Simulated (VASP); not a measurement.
# PrSb (Fm-3m) in VASP: reference runs

How does PrSb come out in PBE? The cell is run as given.

Program: VASP 6.6.1. These are calculated values, not measurements. Logs are shortened: lines on timing, memory, paths and dates and some standing lists are left out, and cuts for length are marked.

**1. The structure**

It takes space group Fm-3m (No. 225, cubic). The conventional cell has a = 6.361 Å, b = 6.361 Å, c = 6.361 Å, α = 90.00°, β = 90.00°, γ = 90.00°. Pr (site symmetry m-3m) is surrounded by 6 Sb at 3.18 Å. Sb (site symmetry m-3m) is surrounded by 6 Pr at 3.18 Å.

**2. Single point, PBE, collinear spin, ferromagnetic start**

The input, INCAR:

```
PREC = Accurate
ENCUT = 520
EDIFF = 1E-7
ISMEAR = -1
SIGMA = 0.05
LREAL = F
LASPH = T
NELM = 100
ALGO = Normal
ISIF = 2
LWAVE = F
LCHARG = T
ISPIN = 2
MAGMOM = 2 0
LORBIT = 11
LMAXMIX = 6
GGA = PE
LELF = T
LVHAR = T
NBANDS = 20
```

The input, KPOINTS:

```
Automatic mesh
0
Gamma
  7 7 7
```

The input, POSCAR:

```
PrSb
1.0
    0.0000000000      3.1805000000      3.1805000000
    3.1805000000      0.0000000000      3.1805000000
    3.1805000000      3.1805000000      0.0000000000
Pr Sb
1 1
Direct
    0.0000000000      0.0000000000      0.0000000000
    0.5000000000      0.5000000000      0.5000000000
```

Potentials or basis: VASP PAW PBE potentials, release 64 (Pr, Sb).

Run with:

```
$ cat potpaw_PBE.64/Pr/POTCAR potpaw_PBE.64/Sb/POTCAR > POTCAR
$ mpirun -np 1 vasp_std > vasp.out
```

OUTCAR:

```text
PREC = Accurate
   ENCUT = 520
   EDIFF = 1E-7
   ISMEAR = -1
   LREAL = F
   LASPH = T
   NELM = 100
   ISIF = 2
   ISPIN = 2
   LORBIT = 11
   GGA = PE

 ion  position               nearest neighbor table
   1  0.000  0.000  0.000-   2 3.18   2 3.18   2 3.18   2 3.18   2 3.18   2 3.18
   2  0.500  0.500  0.500-   1 3.18   1 3.18   1 3.18   1 3.18   1 3.18   1 3.18

  LATTYP: Found a face centered cubic cell.
 ALAT       =     6.3610000000

  Lattice vectors:

 A1 = (   0.0000000000,   3.1805000000,   3.1805000000)
 A2 = (   3.1805000000,   0.0000000000,   3.1805000000)
 A3 = (   3.1805000000,   3.1805000000,   0.0000000000)

Analysis of symmetry for initial positions (statically):
=====================================================================
 Subroutine PRICEL returns:
 Original cell was already a primitive cell.

 Routine SETGRP: Setting up the symmetry group for a
 face centered cubic supercell.

 Subroutine GETGRP returns: Found 48 space group operations
 (whereof 48 operations were pure point group operations)
 out of a pool of 48 trial point group operations.

The static configuration has the point symmetry O_h .

Analysis of symmetry for dynamics (positions and initial velocities):
=====================================================================
 Subroutine PRICEL returns:
 Original cell was already a primitive cell.

 Routine SETGRP: Setting up the symmetry group for a
 face centered cubic supercell.

 Subroutine GETGRP returns: Found 48 space group operations
 (whereof 48 operations were pure point group operations)
 out of a pool of 48 trial point group operations.

The dynamic configuration has the point symmetry O_h .

Analysis of structural, dynamic, and magnetic symmetry:
=====================================================================
 Subroutine PRICEL returns:
 Original cell was already a primitive cell.

 Routine SETGRP: Setting up the symmetry group for a
 face centered cubic supercell.

 Subroutine GETGRP returns: Found 48 space group operations
 (whereof 48 operations were pure point group operations)
 out of a pool of 48 trial point group operations.

The overall configuration has the point symmetry O_h .

 Subroutine INISYM returns: Found 48 space group operations
 (whereof 48 operations are pure point group operations),
 and found     1 'primitive' translations

----------------------------------------------------------------------------------------

                                     Primitive cell

  volume of cell :      64.3452

  direct lattice vectors                    reciprocal lattice vectors
     0.000000000  3.180500000  3.180500000    -0.157207986  0.157207986  0.157207986
     3.180500000  0.000000000  3.180500000     0.157207986 -0.157207986  0.157207986
     3.180500000  3.180500000  0.000000000     0.157207986  0.157207986 -0.157207986

  length of vectors
     4.497906235  4.497906235  4.497906235     0.272292219  0.272292219  0.272292219

  position of ions in fractional coordinates (direct lattice)
     0.000000000  0.000000000  0.000000000
     0.500000000  0.500000000  0.500000000

  ion indices of the primitive-cell ions
   primitive index   ion index
                 1           1
                 2           2

----------------------------------------------------------------------------------------

 KPOINTS: Automatic mesh

Automatic generation of k-mesh.
 Grid dimensions read from file:
 generate k-points for:    7    7    7

 Generating k-lattice:

  Cartesian coordinates                     Fractional coordinates (reciprocal lattice)
    -0.022458284  0.022458284  0.022458284     0.142857143  0.000000000  0.000000000
     0.022458284 -0.022458284  0.022458284     0.000000000  0.142857143  0.000000000
     0.022458284  0.022458284 -0.022458284     0.000000000  0.000000000  0.142857143

  Length of vectors
     0.038898888  0.038898888  0.038898888

  Shift w.r.t. Gamma in fractional coordinates (k-lattice)
     0.000000000  0.000000000  0.000000000

 Subroutine IBZKPT returns following result:
 ===========================================

 Found     20 irreducible k-points:

 Following reciprocal coordinates:
            Coordinates               Weight
  0.000000  0.000000  0.000000      1.000000
  0.142857  0.000000  0.000000      8.000000
  0.285714  0.000000  0.000000      8.000000
  0.428571  0.000000  0.000000      8.000000
  0.142857  0.142857  0.000000      6.000000
  0.285714  0.142857  0.000000     24.000000
[... 12 lines left out ...]
 -0.428571  0.428571  0.142857     24.000000
 -0.285714  0.428571  0.142857     24.000000
   k-points           NKPTS =     20   k-points in BZ     NKDIM =     20   number of bands    NBANDS=     20
   number of dos      NEDOS =    301   number of ions     NIONS =      2
   total plane-waves  NPLWV =  46656
   dimension x,y,z NGX =    36 NGY =   36 NGZ =   36
   dimension x,y,z NGXF=    72 NGYF=   72 NGZF=   72
   ions per type =               1   1
   NGX,Y,Z   is equivalent  to a cutoff of  13.31, 13.31, 13.31 a.u.
   NGXF,Y,Z  is equivalent  to a cutoff of  26.61, 26.61, 26.61 a.u.
 SYSTEM =  unknown system
   PREC   = accura    normal or accurate (medium, high low for compatibility)
   ISTART =      0    job   : 0-new  1-cont  2-samecut
   ICHARG =      2    charge: 1-file 2-atom 10-const
   ISPIN  =      2    spin polarized calculation?
   LNONCOLLINEAR =      F non collinear calculations
   LSORBIT =      F    spin-orbit coupling
   LASPH  =      T    aspherical Exc in radial PAW
   ENCUT  =  520.0 eV  38.22 Ry    6.18 a.u.   8.36  8.36  8.36*2*pi/ulx,y,z
   NELM   =    100;   NELMIN=  2; NELMDL= -5     # of ELM steps
   EDIFF  = 0.1E-06   stopping-criterion for ELM
   LREAL  =      F    real-space projection
   EDIFFG = 0.1E-05   stopping-criterion for IOM
   NSW    =      0    number of steps for IOM
   IBRION =     -1    ionic relax: 0-MD 1-quasi-New 2-CG
   NFREE  =      0    steps in history (QN), initial steepest desc. (CG)
   ISIF   =      2    stress and relaxation
   ISYM   =      2    0-nonsym 1-usesym 2-fastsym
   POTIM  = 0.5000    time-step for ionic-motion
   TEBEG  =    0.0;   TEEND  =   0.0 temperature during run
   PSTRESS=    0.0 pullay stress
   NELECT =      18.0000    total number of electrons
   NUPDOWN=      -1.0000    fix difference up-down
   EMIN   =  10.00;   EMAX   =-10.00  energy-range for DOS
   EFERMI =   0.00;   METHOD = LEGACY
   ISMEAR =    -1;   SIGMA  =   0.05  broadening in eV -4-tet -1-fermi 0-gaus
   EFERMI_NEDOS =   21; number of points for ismear=-14 and -15
   IALGO  =     38    algorithm
   IMIX   =      4    mixing-type and parameters
     AMIX     =   0.40;   BMIX     =  1.00
     AMIX_MAG =   1.60;   BMIX_MAG =  1.00
  volume/ion in A,a.u.               =      32.17       217.11
  Fermi-wavevector in a.u.,A,eV,Ry     =   1.070681  2.023295 15.597157  1.146359
  Thomas-Fermi vector in A             =   2.206399
   LORBIT       =     11    0 simple, 1 ext, 2 COOP (PROOUT), +10 PAW based schemes
   GGA     = PE    functional components
   LHFCALC =     F    Hartree Fock is set to
   AEXX    =    0.0000 exact exchange contribution
   IVDW    =     0    specifies the selected vdW correction
   LEPSILON=     F    determine dielectric tensor
   LRPA    =     F    only Hartree local field effects (RPA)
 spin polarized calculation
  energy-cutoff  :      520.00
  volume of cell :       64.35
 maximum number of plane-waves:      1759
 NGX is ok and might be reduce to    36
   NGX = 17   NGY = 17   NGZ = 17

 number of electron      18.0000002 magnetization       2.0228630

 Free energy of the ion-electron system (eV)
  ---------------------------------------------------
  ext. energy  EPLUGINS =         0.00000000
  ---------------------------------------------------
  free energy    TOTEN  =       -11.96929103 eV

  energy without entropy =      -11.90192432  energy(sigma->0) =      -11.93560767

 E-fermi :   5.8690     XC(G=0):  -9.7066

 val. band max:        5.8688418206   @ k =  -0.1429   0.1429   0.0000
 cond. band min:       5.8702911330   @ k =   0.4286   0.0000   0.0000
 fundamental gap:      0.0014493124
 Fermi energy:         5.8690124877

 spin component 1

 k-point     1 :       0.0000    0.0000    0.0000
  band No.  band energies     occupation
      1     -29.8733      1.00000
      2     -11.7970      1.00000
      3     -11.7970      1.00000
      4     -11.7970      1.00000
      5      -3.1913      1.00000
      6       5.6538      0.98667
[... 12 lines left out ...]
     19       7.9732      0.00000
     20       7.9732      0.00000
[... 415 lines left out ...]
 k-point    20 :      -0.2857    0.4286    0.1429
  band No.  band energies     occupation
      1     -29.8554      1.00000
      2     -11.9492      1.00000
      3     -11.9490      1.00000
      4     -11.8663      1.00000
      5      -2.1401      1.00000
      6       3.8355      1.00000
[... 12 lines left out ...]
     19      10.1318      0.00000
     20      10.7776      0.00000
 Fermi energy:         5.8690124877

 spin component 2

 k-point     1 :       0.0000    0.0000    0.0000
  band No.  band energies     occupation
      1     -28.9300      1.00000
      2     -11.1058      1.00000
      3     -11.1058      1.00000
      4     -11.1058      1.00000
      5      -3.2186      1.00000
      6       6.0526      0.02481
[... 12 lines left out ...]
     19       8.4033      0.00000
     20       8.4033      0.00000
[... 415 lines left out ...]
 k-point    20 :      -0.2857    0.4286    0.1429
  band No.  band energies     occupation
      1     -28.9099      1.00000
      2     -11.2762      1.00000
      3     -11.2741      1.00000
      4     -11.1827      1.00000
      5      -2.1863      1.00000
      6       3.9181      1.00000
[... 12 lines left out ...]
     19      10.5418      0.00000
     20      11.0534      0.00000

------------------------ aborting loop because EDIFF is reached ----------------------------------------

  FORCE on cell =-STRESS in cart. coord.  units (eV):
  Direction    XX          YY          ZZ          XY          YZ          ZX
  --------------------------------------------------------------------------------------
  -------------------------------------------------------------------------------------
  Total        0.6194102      0.6194102      0.6194102      0.0000000      0.0000000      0.0000000
  in kB       15.4231382     15.4231382     15.4231382      0.0000000      0.0000000      0.0000000
  external PRESSURE =      15.4231382 kB  Pullay stress =       0.0000000 kB

 VOLUME and BASIS-vectors are now :
 -----------------------------------------------------------------------------
  energy-cutoff  :      520.00
  volume of cell :       64.35
      direct lattice vectors                 reciprocal lattice vectors
     0.000000000  3.180500000  3.180500000    -0.157207986  0.157207986  0.157207986
     3.180500000  0.000000000  3.180500000     0.157207986 -0.157207986  0.157207986
     3.180500000  3.180500000  0.000000000     0.157207986  0.157207986 -0.157207986

 POSITION                                       TOTAL-FORCE (eV/Angst)
 -----------------------------------------------------------------------------------
      0.00000      0.00000      0.00000         0.000000     -0.000000      0.000000
      3.18050      3.18050      3.18050        -0.000000      0.000000     -0.000000
 -----------------------------------------------------------------------------------
    total drift:                               -0.000000      0.000000      0.000000

  FREE ENERGIE OF THE ION-ELECTRON SYSTEM (eV)
  ---------------------------------------------------
  free  energy   TOTEN  =       -11.9692910301 eV

  energy  without entropy=      -11.9019243175  energy(sigma->0) =      -11.93560767

 total charge

# of ion       s       p       d       f       tot
--------------------------------------------------
    1        1.958   5.359   0.497   2.130   9.943
    2        1.128   1.421   0.012   0.000   2.560
--------------------------------------------------
tot          3.085   6.779   0.508   2.130  12.503

 magnetization (x)

# of ion       s       p       d       f       tot
--------------------------------------------------
    1       -0.018  -0.045   0.024   1.979   1.941
    2       -0.005  -0.060   0.002   0.000  -0.063
--------------------------------------------------
tot         -0.022  -0.105   0.027   1.979   1.878
```

It took 3.8 min on 1 thread of AMD EPYC 7R43 (Zen 3), shared host; peak memory 0.23 GiB.

What came out:

- Free energy: -11.9693 eV
- Pressure: 1.5 GPa
- Band gap on the k mesh: none (metal or under the smearing width)
- Net moment: 2.02 μB per cell
- Site moments: Pr +1.94; Sb -0.06 μB
- Valence electrons inside the program's atomic spheres: Pr 9.94; Sb 2.56

Caveat: the magnetic or orbital state may not be the lowest; spin-orbit coupling is left out, which moves the levels of the heavy elements; without U or exact exchange the f levels are misplaced, which can shift volumes. The state reached can hang on the start; a lower one may exist.
